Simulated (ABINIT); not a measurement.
# TiSi (Amm2) in ABINIT: convergence with pawecutdg

Aim: find how far pawecutdg must go before the results for TiSi settle, at RPBE. This setting moves, with any that are tied to it; all else stays.

Program: ABINIT 10.8.3 (patched build). These are calculated values, not measurements. Logs are shortened: lines on timing, memory, paths and dates and some standing lists are left out, and cuts for length are marked. The log counts tension as positive stress, the text compression.

### Step 1. The structure

The structure is orthorhombic, space group Amm2 (No. 38). Conventional cell: a = 3.799 Å, b = 3.613 Å, c = 4.279 Å, α = 90.00°, β = 90.00°, γ = 90.00°. Ti (site symmetry mm2) has 8 Si at 2.62 to 2.90 Å and 4 Ti at 2.80 Å as nearest neighbours. Around Si (site symmetry mm2) lie 8 Ti at 2.62 to 2.90 Å and 4 Si at 2.80 Å.

The cell comes from a database or a generator and needn't be the stable form of this composition.

### Step 2. With pawecutdg 15.5

Contents of run.abi:

```
# Pseudopotentials
pp_dirpath "./"
pseudos "Ti.GGA_PBE-JTH.xml, Si.GGA_PBE-JTH.xml"

# Structure
acell 3*1.0 Angstrom
rprim
     3.7989490000     0.0000000000     0.0000000000
     0.0000000000     1.8066970000     2.1394810000
     0.0000000000    -1.8066970000     2.1394810000
ntypat 2
znucl 22 14
natom 2
typat 1 2
xred
     0.0000000000     0.0448360000     0.0448360000
     0.5000000000     0.5566640000     0.5566640000
chkprim 0
chksymtnons 0
tolsym 1.0e-6

# Plane-wave basis
ecut 15.0
pawecutdg 15.5
pawxcdev 0

# k points
kptopt 1
ngkpt 7 10 10
nshiftk 1
shiftk 0.0 0.0 0.0

# Exchange and correlation
ixc 15

# Bands and occupations
nband 12
occopt 3
tsmear 0.1 eV

# SCF cycle
nstep 100
tolvrs 1.0e-9

# Output
iomode 3
prtwf 0
prtden 0
prteig 0
prtebands 0
enunit 2
```

Potentials or basis: JTH PAW PBE v2.0.

Run with:

```
$ abinit run.abi > log 2>&1
```

It took 38 s on 1 thread of AMD EPYC 9R45 (Zen 5), shared host; peak memory 0.11 GiB.

Results (log left out):

```
Free energy                                           : -1703.6606 eV
Pressure                                              : 3.2 GPa
Largest force                                         : 0.052 eV/Å
Band gap on the k mesh                                : none (metal or under the smearing width)
Valence electrons inside the program's atomic spheres : Ti 10.29; Si 1.51
```

### Step 3. With pawecutdg 18

Changes to run.abi since step 2:

```diff
@@ -23,3 +23,3 @@
 ecut 15.0
-pawecutdg 15.5
+pawecutdg 18.0
 pawxcdev 0
```

Potentials or basis: JTH PAW PBE v2.0.

Run with:

```
$ abinit run.abi > log 2>&1
```

Wall time 40 s (1 thread of AMD EPYC 9R45 (Zen 5), shared host); peak memory 0.11 GiB.

Results (log left out):

```
Free energy                                           : -1703.6566 eV
Pressure                                              : 2.8 GPa
Largest force                                         : 0.046 eV/Å
Band gap on the k mesh                                : none (metal or under the smearing width)
Valence electrons inside the program's atomic spheres : Ti 10.28; Si 1.51
```

### Step 4. With pawecutdg 22.5

Changes to run.abi since step 3:

```diff
@@ -23,3 +23,3 @@
 ecut 15.0
-pawecutdg 18.0
+pawecutdg 22.5
 pawxcdev 0
```

Run with:

```
$ abinit run.abi > log 2>&1
```

Wall time 41 s (1 thread of AMD EPYC 9R45 (Zen 5), shared host); peak memory 0.11 GiB.

It converged, with:

* Free energy: -1703.6614 eV
* Pressure: 2.8 GPa
* Largest force: 0.046 eV/Å
* Band gap on the k mesh: none (metal or under the smearing width)
* Valence electrons inside the program's atomic spheres: Ti 10.28; Si 1.52

### Step 5. With pawecutdg 27

Changes to run.abi since step 4:

```diff
@@ -23,3 +23,3 @@
 ecut 15.0
-pawecutdg 22.5
+pawecutdg 27.0
 pawxcdev 0
```

Run with:

```
$ abinit run.abi > log 2>&1
```

Wall time 36 s (1 thread of AMD EPYC 9R45 (Zen 5), shared host); peak memory 0.12 GiB.

Results (log left out):

| Item | Value |
| --- | --- |
| Free energy | -1703.6638 eV |
| Pressure | 2.9 GPa |
| Largest force | 0.050 eV/Å |
| Band gap on the k mesh | none (metal or under the smearing width) |
| Valence electrons inside the program's atomic spheres | Ti 10.28; Si 1.51 |

### Step 6. With pawecutdg 33

Changes to run.abi since step 5:

```diff
@@ -23,3 +23,3 @@
 ecut 15.0
-pawecutdg 27.0
+pawecutdg 33.0
 pawxcdev 0
```

Potentials or basis: JTH PAW PBE v2.0.

Run with:

```
$ abinit run.abi > log 2>&1
```

Wall time 39 s (1 thread of AMD EPYC 9R45 (Zen 5), shared host); peak memory 0.12 GiB.

Results (log left out):

| Quantity | Value |
| --- | --- |
| Free energy | -1703.6623 eV |
| Pressure | 2.8 GPa |
| Largest force | 0.049 eV/Å |
| Band gap on the k mesh | none (metal or under the smearing width) |
| Valence electrons inside the program's atomic spheres | Ti 10.28; Si 1.51 |

### Step 7. With pawecutdg 40.5

Changes to run.abi since step 6:

```diff
@@ -23,3 +23,3 @@
 ecut 15.0
-pawecutdg 33.0
+pawecutdg 40.5
 pawxcdev 0
```

Run with:

```
$ abinit run.abi > log 2>&1
```

Run time: 38 s. Hardware: 1 thread of AMD EPYC 9R45 (Zen 5), shared host; peak memory 0.12 GiB.

It converged, with:

| Item | Value |
| --- | --- |
| Free energy | -1703.6642 eV |
| Pressure | 2.9 GPa |
| Largest force | 0.047 eV/Å |
| Band gap on the k mesh | none (metal or under the smearing width) |
| Valence electrons inside the program's atomic spheres | Ti 10.27; Si 1.51 |

### Step 8. With pawecutdg 49.5

Changes to run.abi since step 7:

```diff
@@ -23,3 +23,3 @@
 ecut 15.0
-pawecutdg 40.5
+pawecutdg 49.5
 pawxcdev 0
```

Potentials or basis: JTH PAW PBE v2.0.

Run with:

```
$ abinit run.abi > log 2>&1
```

run.abo:

```text
.Version 10.8.3 of ABINIT
 Symmetries : space group Am m 2 (# 38); Bravais oC (1-face-center ortho.)
================================================================================
 Values of the parameters that define the memory need of the present run
     intxc =       0    ionmov =       0      iscf =      17    lmnmax =      18
     lnmax =       6     mgfft =      27  mpssoang =       3    mqgrid =    3001
     natom =       2  nloc_mem =       2    nspden =       1   nspinor =       1
    nsppol =       1      nsym =       4    n1xccc =       1    ntypat =       2
    occopt =       3   xclevel =       2
       mpw =         561          nfft =       10800          nkpt =         124
 PAW method is used; the additional fine FFT grid is defined by:
   mgfftf=        48    nfftf =     62208
================================================================================
================================================================================

--------------------------------------------------------------------------------
------------- Echo of variables that govern the present computation ------------
--------------------------------------------------------------------------------
 -outvars: echo values of preprocessed input variables --------
            acell      1.8897261259E+00  1.8897261259E+00  1.8897261259E+00 Bohr
              amu      4.78800000E+01  2.80855000E+01
          chkprim           0
      chksymtnons           0
             ecut      1.50000000E+01 Hartree
           enunit           2
                       outvar_i_n : Printing only first  50 k-points.
              ixc          15
                       outvar_i_n : Printing only first  50 k-points.
         kptrlatt        7    0    0      0   10    0      0    0   10
          kptrlen      5.02528122E+01
            natom           2
            nband          12
            ngfft          27      20      20
          ngfftdg          48      36      36
             nkpt         124
            nstep         100
             nsym           4
           ntypat           2
                       prtocc : prtvol=0, do not print more k-points.
           occopt           3
        pawecutdg      4.95000000E+01 Hartree
         pawxcdev           0
           prtden           0
        prtebands           0
           prteig           0
            prtwf           0
            rprim      3.7989490000E+00  0.0000000000E+00  0.0000000000E+00
                       0.0000000000E+00  1.8066970000E+00  2.1394810000E+00
                       0.0000000000E+00 -1.8066970000E+00  2.1394810000E+00
          spgroup          38
           tolsym      1.00000000E-06
           tolvrs      1.00000000E-09
           tsmear      3.67493222E-03 Hartree
            typat      1  2
           useylm           1
                       outvars : Printing only first  50 k-points.
           xangst      0.0000000000E+00  4.3249019713E-18  1.9185154023E-01
                       1.8994745000E+00  5.7164859302E-17  2.3819441028E+00
            xcart      0.0000000000E+00  8.1728802471E-18  3.6254686787E-01
                       3.5894865881E+00  1.0802592811E-16  4.5012220015E+00
             xred      0.0000000000E+00  4.4836000000E-02  4.4836000000E-02
                       5.0000000000E-01  5.5666400000E-01  5.5666400000E-01
            znucl       22.00000   14.00000

================================================================================

 chkinp: Checking input parameters for consistency.

================================================================================
== DATASET  1 ==================================================================

--- !DatasetInfo
iteration_state: {dtset: 1, }
dimensions: {natom: 2, nkpt: 124, mband: 12, nsppol: 1, nspinor: 1, nspden: 1, mpw: 561, }
cutoff_energies: {ecut:  15.0, pawecutdg:  49.5, }
electrons: {nelect:   1.60000000E+01, charge:   0.00000000E+00, occopt:   3.00000000E+00, tsmear:   3.67493222E-03, }
meta: {optdriver: 0, ionmov: 0, optcell: 0, iscf: 17, paral_kgb: 0, }
...
[... 121 lines left out ...]
- [ -0.00000000E+00,  -3.19338961E-20,  -9.39201048E-04, ]
force_length_stats: {min:   9.39201048E-04, max:   9.39201048E-04, mean:   9.39201048E-04, }
...

 Integrated electronic density in atomic spheres:
 ------------------------------------------------
 Atom  Sphere_radius  Integrated_density
    1        2.30803         10.28010051
    2        1.90945          1.51417165

================================================================================

 ----iterations are completed or convergence reached----

 Mean square residual over all n,k,spin=   30.867E-09; max=  43.645E-06
 reduced coordinates (array xred) for    2 atoms
       0.000000000000      0.044836000000      0.044836000000
       0.500000000000      0.556664000000      0.556664000000
 rms dE/dt=  3.1005E-03; max dE/dt=  3.8253E-03; dE/dt below (all hartree)
    1       0.000000000000     -0.003769165807     -0.003769165807
    2       0.000000000000      0.003825276118      0.003825276118

 cartesian coordinates (angstrom) at end:
    1      0.00000000000000     0.00000000000000     0.19185154023200
    2      1.89947450000000     0.00000000000000     2.38194410276800

 cartesian forces (hartree/bohr) at end:
    1     -0.00000000000000     0.00000000000000     0.00093920104773
    2     -0.00000000000000    -0.00000000000000    -0.00093920104773
 frms,max,avg= 5.4224798E-04 9.3920105E-04   0.000E+00  0.000E+00 -6.939E-06 h/b

 cartesian forces (eV/Angstrom) at end:
    1     -0.00000000000000     0.00000000000000     0.04829565968305
    2     -0.00000000000000    -0.00000000000000    -0.04829565968305
 frms,max,avg= 2.7883512E-02 4.8295660E-02   0.000E+00  0.000E+00 -3.568E-04 e/A
 length scales=  1.889726125908  1.889726125908  1.889726125908 bohr
              =  1.000000000000  1.000000000000  1.000000000000 angstroms
 Fermi (or HOMO) energy (hartree) =   0.34471   Average Vxc (hartree)=  -0.42012
 Eigenvalues (hartree) for nkpt= 124  k points:
 kpt#   1, nband= 12, wtk=  0.00143, kpt=  0.0000  0.0000  0.0000 (reduced coord)
  -1.74246   -0.87311   -0.85838   -0.85434   -0.08434    0.25854    0.28518    0.30588
   0.40595    0.43304    0.45035    0.53401
      occupation numbers for kpt#   1
   2.00000    2.00000    2.00000    2.00000    2.00000    2.00000    2.00000    1.99995
   0.00000    0.00000    0.00000    0.00000
 prteigrs : prtvol=0 or 1, do not print more k-points.

 Fermi (or HOMO) energy (eV) =   9.38002   Average Vxc (eV)= -11.43198
 Eigenvalues (   eV  ) for nkpt= 124  k points:
 kpt#   1, nband= 12, wtk=  0.00143, kpt=  0.0000  0.0000  0.0000 (reduced coord)
 -47.41470  -23.75865  -23.35762  -23.24787   -2.29510    7.03511    7.76001    8.32334
  11.04654   11.78366   12.25475   14.53106
 prteigrs : prtvol=0 or 1, do not print more k-points.

--- !EnergyTerms
iteration_state     : {dtset: 1, }
comment             : Components of total free energy in Hartree
kinetic             :  9.38572317113113E+00
hartree             :  1.43790793100279E+01
xc                  : -5.68068856081084E+00
Ewald energy        : -4.49942790689874E+01
psp_core            :  2.44029797706507E+00
local_psp           : -3.98080554255054E+01
PAW spherical_terms :  1.67081807007442E+00
internal            : -6.26071045270050E+01
'-kT*entropy'       : -1.39926911958021E-03
total_energy        : -6.26085037961246E+01
total_energy_eV     : -1.70366417907931E+03
...

--- !EnergyTermsDC
iteration_state     : {dtset: 1, }
comment             : '"Double-counting" decomposition of free energy'
band_energy         : -7.07756696482389E+00
Ewald energy        : -4.49942790689874E+01
psp_core            :  2.44029797706507E+00
xc_dc               : -1.46871431047270E+01
PAW spherical_terms :  1.71158783233465E+00
internal            : -6.26071033291385E+01
'-kT*entropy'       : -1.39926911958021E-03
total_energy_dc     : -6.26085025982581E+01
total_energy_dc_eV  : -1.70366414648371E+03
...

--- !EnergyTermsWithPAWCore
iteration_state     : {dtset: 1, }
comment             : 'Components of total free energy, including PAW core contributions'
Total energy        : -1.14415727127744E+03
Total energy DC     : -1.14415727007957E+03
Total energy (eV)   : -3.11341054348780E+04
Total energy DC (eV): -3.11341054022823E+04
...

 Cartesian components of stress tensor (hartree/bohr^3)
  sigma(1 1)= -1.20257342E-04  sigma(3 2)=  0.00000000E+00
  sigma(2 2)= -1.14042242E-04  sigma(3 1)=  0.00000000E+00
  sigma(3 3)= -5.70107692E-05  sigma(2 1)=  0.00000000E+00

-Cartesian components of stress tensor (GPa)         [Pressure=  2.8569E+00 GPa]
- sigma(1 1)= -3.53809316E+00  sigma(3 2)=  0.00000000E+00
- sigma(2 2)= -3.35523861E+00  sigma(3 1)=  0.00000000E+00
- sigma(3 3)= -1.67731474E+00  sigma(2 1)=  0.00000000E+00

== END DATASET(S) ==============================================================
================================================================================

 -outvars: echo values of variables after computation  --------
            acell      1.8897261259E+00  1.8897261259E+00  1.8897261259E+00 Bohr
           etotal     -6.2608502598E+01
            fcart     -0.0000000000E+00  3.1933896081E-20  9.3920104773E-04
                      -0.0000000000E+00 -3.1933896081E-20 -9.3920104773E-04
            rprim      3.7989490000E+00  0.0000000000E+00  0.0000000000E+00
                       0.0000000000E+00  1.8066970000E+00  2.1394810000E+00
                       0.0000000000E+00 -1.8066970000E+00  2.1394810000E+00
           strten     -1.2025734228E-04 -1.1404224240E-04 -5.7010769187E-05
                       0.0000000000E+00  0.0000000000E+00  0.0000000000E+00
           xangst      0.0000000000E+00  4.3249019713E-18  1.9185154023E-01
                       1.8994745000E+00  5.7164859302E-17  2.3819441028E+00
             xred      0.0000000000E+00  4.4836000000E-02  4.4836000000E-02
                       5.0000000000E-01  5.5666400000E-01  5.5666400000E-01
 Calculation completed.
```

Run time: 38 s. Hardware: 1 thread of AMD EPYC 9R45 (Zen 5), shared host; peak memory 0.12 GiB.

What came out:

```
Free energy                                           : -1703.6641 eV
Pressure                                              : 2.9 GPa
Largest force                                         : 0.048 eV/Å
Band gap on the k mesh                                : none (metal or under the smearing width)
Valence electrons inside the program's atomic spheres : Ti 10.28; Si 1.51
```

### Step 9. The series at a glance

| pawecutdg | energy less the tightest run, at zero smearing (meV/atom) | pressure (GPa) | largest force (eV/Å) | SCF cycles | CPU time (s) | peak memory (GiB) |
| --- | --- | --- | --- | --- | --- | --- |
| 15.5 | 1.78 | 3.17 | 0.052 | 36 | 38 | 0.11 |
| 18 | 3.76 | 2.83 | 0.046 | 38 | 40 | 0.11 |
| 22.5 | 1.36 | 2.77 | 0.046 | 38 | 41 | 0.11 |
| 27 | 0.18 | 2.93 | 0.050 | 33 | 36 | 0.12 |
| 33 | 0.95 | 2.82 | 0.049 | 36 | 39 | 0.12 |
| 40.5 | -0.04 | 2.86 | 0.047 | 36 | 38 | 0.12 |
| 49.5 | 0.00 | 2.86 | 0.048 | 38 | 38 | 0.12 |

Against the tightest run, the energy stays within 1 meV/atom from 27 on; the pressure stays within 0.1 GPa from 18 on; the largest force stays within 0.005 eV/Å from 15.5 on. The tightest run that finished is the yardstick and may itself not be fully converged.

Caveats: the PAW data sets were made with another functional, which shifts forces and pressure a little.
